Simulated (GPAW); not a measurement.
Write an ASE script for GPAW 26.7.0 that does the following.

* Task: relaxation of cell and atoms
* Functional: PBEsol
* Potentials or basis: PAW data sets generated in the run's folder for this functional
* Cutoff: 800 eV
* Basis: pw
* k mesh: 11 × 11 × 11
* Occupations: fermi-dirac, width 0.05 eV
* Spin: no spin polarisation
* Target pressure: 10 GPa
* Maxiter: 150
* Optimizer: BFGS
* Fmax: 0.02 eV/Å
* Max steps: 60
* Target pressure: 10 GPa
* Convergence: density=1e-05 forces=0.0001

Crystal: MgO.

```
Mg O
1.0
     0.00000    2.09700    2.09700
     2.09700    0.00000    2.09700
     2.09700    2.09700    0.00000
Mg O
1 1
Direct
  0.00000 0.00000 0.00000
  0.50000 0.50000 0.50000
```

The cell is a database's computed one.

These files were run (other wordings do the same):

run.py

```python
from ase import Atoms
from ase.filters import FrechetCellFilter
from ase.io import write
from ase.optimize import BFGS
from ase.units import GPa
from gpaw import GPAW, PW, setup_paths

setup_paths.insert(0, '.')

atoms = Atoms(['Mg', 'O'],
              cell=[[0.0, 2.0970013927, 2.0970013927],
                    [2.0970013927, 0.0, 2.0970013927],
                    [2.0970013927, 2.0970013927, 0.0]],
              scaled_positions=[[0.0, 0.0, 0.0],
                                [0.5, 0.5, 0.5]],
              pbc=True)

calc = GPAW(mode=PW(800),
            xc='PBEsol',
            kpts={'size': (11, 11, 11), 'gamma': True},
            occupations={'name': 'fermi-dirac', 'width': 0.05},
            nbands=16,
            convergence={'density': 1e-05, 'forces': 0.0001},
            maxiter=150,
            txt='gpaw.txt')
atoms.calc = calc
opt = BFGS(FrechetCellFilter(atoms, scalar_pressure=10 * GPa), trajectory='relax.traj', logfile='-')
done = opt.run(fmax=0.02, steps=60)
calc.write('gs.gpw')
write('result.traj', atoms)
print('Converged:', done)
print('Cell:', atoms.cell.cellpar().round(4))
print('Volume:', round(atoms.get_volume(), 4))
print(atoms.get_scaled_positions().round(5))
```

Potentials or basis: PAW data sets generated in the run's folder for this functional, pw.

Launch:

```sh
$ gpaw-setup -f PBEsol Mg O
$ OMP_NUM_THREADS=1 python run.py
```

It gave:

```json
{
  "Relaxed volume": "8.88 Å³/atom",
  "Relaxed cell": "a = 2.928 Å, b = 2.928 Å, c = 2.928 Å, α = 60.00°, β = 60.00°, γ = 60.00°",
  "Space group after relaxing (to 0.05 Å)": "Fm-3m (No. 225)",
  "Energy change on relaxing (the enthalpy is what falls)": "+14.5 meV/atom",
  "Ionic steps": "3",
  "Pressure after relaxing": "10.2 GPa",
  "Band gap on the k mesh": "5.16 eV, direct"
}
```

Caveat: the real-space grid changes only in steps as the cell moves.

Run time: 41 s on 1 thread of Arm Neoverse V1 (shared host), peak memory 0.19 GiB.
